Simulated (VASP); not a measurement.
Runs of VASP 6.6.1 on PrIn3. The structure is cubic, space group Pm-3m (No. 221). Conventional cell: a = 4.671 Å, b = 4.671 Å, c = 4.671 Å, α = 90.00°, β = 90.00°, γ = 90.00°. Pr (site symmetry m-3m) is surrounded by 12 In at 3.30 Å. Around In (site symmetry 4/mmm) lie 4 Pr at 3.30 Å and 8 In at 3.30 Å. 

```tsv
task	level	spin	U	cell	k mesh	cutoff (eV)	smearing	LDAUTYPE	hund's J	optimiser	gap on the mesh (eV)	pressure (GPa)	moment (μB)
electric field gradients	PBEsol+rVV10+U	non-collinear, ferromagnetic start	Pr f U = 7 eV	cell strained at random at fixed volume	5 × 5 × 5	520	methfessel-paxton 0.1 eV	-	-	-	none	-1.1	0.00
single point	PBE	collinear, ferromagnetic start	-	as given	6 × 6 × 6	520	gaussian 0.02 eV	-	-	-	none	(a)	0.00
relaxation of cell and atoms	PBEsol+D4+U	collinear, random start	Pr f U = 6 eV, J = 0.9 eV	relaxed	6 × 6 × 6	680	gaussian 0.05 eV	1	0.9	vasp	none	0.0	0.00
single point	LDA	collinear, ferromagnetic start	-	as given	6 × 6 × 6	520	gaussian 0.02 eV	-	-	-	none	-2.6	0.00
```

Alike in all rows: potentials or basis VASP PAW PBE potentials, release 64 (Pr_3, In_d), 4f in core.

Q: Estimate the missing entries.

A: (a) 2.8.

Caveats: the magnetic or orbital state may not be the lowest; spin-orbit coupling is left out, which moves the levels of the heavy elements; the 4f electrons are frozen in the core as for a trivalent ion, so they carry no moment and show no levels; the PAW data sets were made with another functional, which shifts forces and pressure a little (some runs); U is put on an f shell that these potentials keep in the core, so it has next to no effect (some runs); pairwise dispersion overbinds metals, which lowers pressure and volume (some runs); ASE's xc='lda' writes no GGA tag, so the PBE potentials set the functional and the run is PBE (some runs).

A k mesh can miss the band edges, and the runs leave out spin-orbit coupling on In, Pr.

A gap of «none» marks a metal or a gap under the smearing width.

Run times: 4 timed runs behind this (inputs of 4 atoms) needed 73 s to 20 min of wall time each, on one MPI rank of Intel Xeon Platinum 8488C (Sapphire Rapids). Among them: LDA single point (2 runs), 73 s to 2 min each; PBEsol+D4+U cell relaxation, 5.6 min. Launch command of the longest: `mpirun -np 1 vasp_ncl > vasp.out`. This isn't a like-for-like benchmark. The hosts were shared with other jobs.
